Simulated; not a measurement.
I need a phonon calculation by linear response of GeSe, space group Fm-3m. Use the program through its Python package. Use: PBEsol, PAW, cutoff 517 eV, 6×6×6 k-points, cold smearing of 0.02 eV.

```cif
data_structure
_symmetry_space_group_name_H-M 'P 1'
_symmetry_Int_Tables_number 1
_cell_length_a 3.9718
_cell_length_b 3.9718
_cell_length_c 3.9718
_cell_angle_alpha 60.000
_cell_angle_beta 60.000
_cell_angle_gamma 60.000
_cell_volume 44.30
loop_
_atom_site_label
_atom_site_type_symbol
_atom_site_fract_x
_atom_site_fract_y
_atom_site_fract_z
_atom_site_occupancy
Ge1 Ge 0.00000 0.00000 0.00000 1
Se1 Se 0.50000 0.50000 0.50000 1
```

Script `gese_dfpt.py`:
```python
from dataclasses import dataclass
from pathlib import Path

import dft
import numpy as np


@dataclass
class Options:
    smearing: str = "cold"
    kmesh: tuple[int, ...] = (6, 6, 6)


cfg = Options()


def main() -> None:
    lattice = dft.Lattice.of(
        (0.0, 2.808454, 2.808454),
        (2.808454, 0.0, 2.808454),
        (2.808454, 2.808454, 0.0),
    )
    sites = [
        ("Ge", (0.0, 0.0, 0.0)),
        ("Se", (0.5, 0.5, 0.5)),
    ]
    cell = dft.Crystal(lattice=lattice)
    for symbol, position in sites:
        cell = cell.atom(symbol, position)

    model = (
        cell.calculation()
        .functional(dft.Functional.PBESOL)
        .pseudopotentials("paw")
        .basis(19 * dft.Ha)
        .occupations(cfg.smearing, width=20 * dft.meV)
        .kpoints(*cfg.kmesh)
        .phonons("dfpt")
    )
    done = model.run(runs_dir="runs")
    ph = done.phonons

    print("Gamma modes (1/cm):", " ".join(f"{w:.1f}" for w in ph.gamma_omega_inv_cm))
    print("in meV:", " ".join(f"{w * 0.1239842:.2f}" for w in ph.gamma_omega_inv_cm))


if __name__ == "__main__":
    main()
```

Output of `python gese_dfpt.py`:
```text
Gamma modes (1/cm): -120.0 -120.0 -120.0 0.0 0.0 0.0
in meV: -14.87 -14.87 -14.87 0.00 0.00 0.00
```

Reading the output:
- The cell isn't relaxed first, so the values belong to this volume.
- A negative frequency stands for an imaginary mode.
- The gap on the mesh is very small: such values hang on mesh and functional, which can close or open them.
- No non-analytic term is added, so at the zone centre the longitudinal optical modes of a polar crystal aren't split off.
- The structure comes from a database of computed cells and needn't be a stable or known phase.
- The structure is taken as given; imaginary modes can come from an unrelaxed or unstable start.
- Timing: 11 s on 1 thread of Arm Neoverse V2 (shared host), peak memory 0.51 GiB.
